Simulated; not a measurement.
How the vibrations of C change with volume

The calculation used DFT PBE, scalar-relativistic, plane waves, PAW. Cutoff 420 eV, 12×12×12 k-points (Γ-centred), fixed occupations. No spin polarisation. Phonons by linear response, acoustic sum rule imposed.

Relaxed structure:
```yaml
crystal:
  lattice:
    - [0.00000, 1.78580, 1.78580]
    - [1.78580, 0.00000, 1.78580]
    - [1.78580, 1.78580, 0.00000]
  atoms:
    - { symbol: C, position: [0.50000, 0.50000, 0.50000] }
    - { symbol: C, position: [0.75000, 0.75000, 0.75000] }
```

Cells at 0.98 and 1.02 times the equilibrium volume were relaxed in shape and atoms as far as symmetry leaves them free; γ = −d ln ν / d ln V, modes matched by rank.

(1) Give the optical frequencies at Γ without the LO field (cm⁻¹) at the three volumes and the mode Grüneisen parameters.

(2) What pressures hold the two strained cells, and what bulk modulus follows?

(3) How does the gap respond?

(4) And the dielectric constants (a third of the trace)?

## Answers

(1)
```
0.98 V     V  1.02 V     γ  degeneracy
  1316  1290    1265  1.00           3
```

(2) 9.07 GPa at 0.98 V and -8.26 GPa at 1.02 V, so B = −dP/d ln V ≈ 433 GPa.

(3) It is 4.20, 4.15 and 4.11 eV at 0.98, 1 and 1.02 V: dE_g/d ln V = -2.2 eV.

(4) ε∞: 5.82, 5.85, 5.88; ε0: 5.8, 5.9, 5.9, in order of rising volume.

Cost: 6 runs of about 0.67 core-minutes in all, on Intel Xeon 6975P-C (Granite Rapids) (shared hosts).